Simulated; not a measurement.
**One relaxed cell of SiOs at several levels**

A database entry relaxed whole under r2SCAN at zero pressure (P2_13, No. 198):

```
Si Os
1.0
     4.75870    0.00000    0.00000
     0.00000    4.75870    0.00000
     0.00000    0.00000    4.75870
Si Os
4 4
Direct
  0.83555 0.83555 0.83555
  0.66445 0.16445 0.33555
  0.33555 0.66445 0.16445
  0.16445 0.33555 0.66445
  0.12362 0.12362 0.12362
  0.37638 0.87638 0.62362
  0.62362 0.37638 0.87638
  0.87638 0.62362 0.37638
```

Its volume is 13.47 Å³ an atom, +1.9 % against the entry's 13.22, which is old or was flagged in a check.

Single points on this cell with plane-wave PAW DFT (r2SCAN 500 eV, hybrids 420 eV; fermi-dirac occupations of width 0.020 eV; no moments): r2SCAN on a 6×6×6 Γ-centred mesh; r2SCAN with spin-orbit coupling on a 6×6×6 Γ-centred mesh; HSE06 on a 4×4×4 Γ-centred mesh; PBE0 on a 4×4×4 Γ-centred mesh.

**Question.** What does each level give for gap and charges?

**Answer.** The runs give:

```json
{"level": "r2SCAN", "gap (eV), or kind": "0.62", "pressure (GPa)": "0.0", "Bader charge of Si (e)": "+1.26", "Bader charge of Os (e)": "-1.26"}
{"level": "r2SCAN with spin-orbit coupling", "gap (eV), or kind": "0.31", "pressure (GPa)": "-0.1", "Bader charge of Si (e)": "+1.28", "Bader charge of Os (e)": "-1.28"}
{"level": "HSE06", "gap (eV), or kind": "its mesh misses the band edges", "pressure (GPa)": "-3.4", "Bader charge of Si (e)": "+1.31", "Bader charge of Os (e)": "-1.31"}
{"level": "PBE0", "gap (eV), or kind": "its mesh misses the band edges", "pressure (GPa)": "-3.4", "Bader charge of Si (e)": "+1.32", "Bader charge of Os (e)": "-1.32"}
```

Under r2SCAN the gap is 0.62 eV, over mesh and band path. Spin-orbit coupling moves the r2SCAN gap by -0.31 eV. The charge on Si goes from +1.26 to +1.31 e under HSE06.

Caveats: the relaxation kept the start's symmetry; hybrid pressures are good to a few tenths of a GPa; pressure is positive in compression.

Time and hardware: 5 timed runs behind this (inputs of 8 atoms) needed 70 s to 4.4 min of wall time each (median 2.6 min), on 2 threads of Intel Xeon Platinum 8375C (Ice Lake). Launch command: `dft run input.yaml --threads 2 --pin off --max-ram 5632MiB --backend cpu --events-out ev --progress --plain --runs-dir out`. The hosts were shared, so the times are rough. The program was a development build.
